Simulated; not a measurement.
# Th4H15: gradients before and after relaxing the atoms

Start: an entry of the Crystallography Open Database (COD).

```cif
data_Th4H15
_symmetry_space_group_name_H-M 'I-43d'
_symmetry_Int_Tables_number 220
_cell_length_a 9.1100
_cell_length_b 9.1100
_cell_length_c 9.1100
_cell_angle_alpha 90.000
_cell_angle_beta 90.000
_cell_angle_gamma 90.000
loop_
_atom_site_label
_atom_site_type_symbol
_atom_site_symmetry_multiplicity
_atom_site_Wyckoff_symbol
_atom_site_fract_x
_atom_site_fract_y
_atom_site_fract_z
Th Th 16 c 0.2066 0.2066 0.2066
H9 H 12 a 0.3750 0.0000 0.2500
H15 H 48 e 0.3706 0.2155 0.4048
```

One atom of each set is listed; the run and its k-mesh use a cell of 38 atoms with edges of 7.89, 7.89, 7.89 Å.

Level of theory: DFT, PBE, plane waves and PAW, scalar-relativistic, 420 eV cutoff, Γ-centred 5×5×5 k-points, Fermi–Dirac smearing 0.05 eV.

The largest force at the start is 0.19 eV/Å. Relaxing the ions at fixed cell moves them by 0.065 Å at most (atom 17, H) and 0.053 Å rms.

| site | moved (Å) | first shell before | first shell after | V_zz before (10²¹ V/m²) | η before |
| --- | --- | --- | --- | --- | --- |
| Th | 0.024 | 12 H at 2.27–2.46 Å | 12 H at 2.29–2.46 Å | -3.60 | 0.00 |
| H9 | 0.000 | 4 Th at 2.46 Å | 4 Th at 2.46 Å | 0.063 | 0.00 |
| H15 | 0.065 | 3 Th at 2.27–2.38 Å | 3 Th at 2.29–2.35 Å | -0.47 | 0.51 |

(1) What are V_zz and η after the relaxation?

## Answers

(1) 

| site | V_zz after | η after | change of V_zz |
| --- | --- | --- | --- |
| Th | -8.40 | 0.00 | -4.80 |
| H9 | 0.048 | 0.00 | -0.02 |
| H15 | -0.48 | 0.25 | -0.01 |

The largest change of V_zz is on Th, from -3.60 to -8.40. In per cent, |V_zz| changes by +133 on Th (all sites that start above 2). Where |V_zz| stays above 0.1, η moves most on H15, from 0.51 to 0.25.

The run finds no gap above 0.1 eV (a metal, or nearly one), so the gradients can move by 10 % or more with the k-mesh. Spin–orbit coupling is left out, which shifts gradients on Th by tens of per cent.

Timing: of two timed runs behind this (inputs of 38 atoms), the shorter took 31 s of wall time and the longer 2.2 min, on one thread of Intel Xeon 6975P-C (Granite Rapids). Launch command: `dft run input.yaml --threads 1 --pin off --max-ram 3072MiB --backend cpu --events-out ev --progress --plain --runs-dir out`. The hosts were shared, and the program was a development build.
